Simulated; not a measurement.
## Rb3YP2O8 — 85Rb NMR of the central transition

Cell: a Materials Project structure (computed, not necessarily an observed phase), atoms as given.

Space group P-3m1 (No. 164); a = 5.6978, c = 8.0443 Å, γ = 120.00°.

| site | Wyckoff | site symmetry | x | y | z |
| --- | --- | --- | --- | --- | --- |
| Rb1 | 2d | 3m. | 0.3333 | 0.6667 | 0.7484 |
| Rb3 | 1a | -3m. | 0.0000 | 0.0000 | 0.0000 |
| Y | 1b | -3m. | 0.0000 | 0.0000 | 0.5000 |
| P | 2d | 3m. | 0.3333 | 0.6667 | 0.2727 |
| O7 | 2d | 3m. | 0.3333 | 0.6667 | 0.0850 |
| O9 | 6i | .m. | 0.1860 | 0.8140 | 0.3397 |

One atom of each set is listed.

Level of theory: DFT, PBE, plane waves and PAW, scalar-relativistic, 420 eV cutoff, Γ-centred 4×4×3 k-points, Fermi–Dirac smearing 0.02 eV.

85Rb has I = 5/2 and Q = 276.0 mb (Pyykkö 2018); at 16.4 T its Larmor frequency is ν₀ = 67.7 MHz. Only the quadrupole interaction is simulated: positions count from each site's isotropic chemical shift, and J coupling is left out, as are shift anisotropy and dipolar coupling, which fast spinning averages.

Simulated pattern of one Rb site (fast magic-angle spinning, Gaussian broadening 0.02 kHz):

| offset (kHz) | height |
| --- | --- |
| -1.232 | 0 |
| -1.203 | 0 |
| -1.174 | 3 |
| -1.145 | 4 |
| -1.116 | 4 |
| -1.087 | 4 |
| -1.058 | 4 |
| -1.029 | 5 |
| -1.000 | 5 |
| -0.971 | 5 |
| -0.942 | 5 |
| -0.914 | 5 |
| -0.885 | 5 |
| -0.856 | 5 |
| -0.827 | 5 |
| -0.798 | 6 |
| -0.769 | 7 |
| -0.740 | 71 |
| -0.711 | 67 |
| -0.682 | 46 |
| -0.653 | 40 |
| -0.624 | 35 |
| -0.595 | 34 |
| -0.566 | 32 |
| -0.537 | 32 |
| -0.508 | 31 |
| -0.480 | 31 |
| -0.451 | 31 |
| -0.422 | 32 |
| -0.393 | 33 |
| -0.364 | 34 |
| -0.335 | 35 |
| -0.306 | 38 |
| -0.277 | 42 |
| -0.248 | 48 |
| -0.219 | 60 |
| -0.190 | 100 |
| -0.161 | 66 |
| -0.132 | 0 |
| -0.103 | 0 |

Problem. Which |C_Q| and η does the pattern imply?

Solution. The pattern spans 1.01 kHz before broadening and its centre of gravity is at -0.472 kHz, which fixes P_Q; the places of the horns and steps fix η. That gives P_Q = 2.31 MHz, |C_Q| = 2.31 MHz and η = 0.00, the values that the calculation gives site Rb3 (12 O at 3.29–3.36 Å). The other sites have |C_Q| = 0.859 MHz. The sign of C_Q can't be read from the pattern.

An axis of threefold or higher order runs through Rb3, so V_zz lies along it and η is zero.

The largest force is 0.8 eV/Å, so the atoms aren't at the calculated equilibrium and relaxing them would move these values. Without spin–orbit coupling (the program notes it for Rb) the gradients can shift by some per cent, and by up to a factor of two, as the program warns.

The run took 24 s of wall time (24 s of CPU time) and 0.56 GiB at its peak, on 1 thread of Arm Neoverse N1 (aarch64; 8 cores open to the job, memory cap 2.5 GiB, no GPU), a shared host with a load of 0.3 a core.
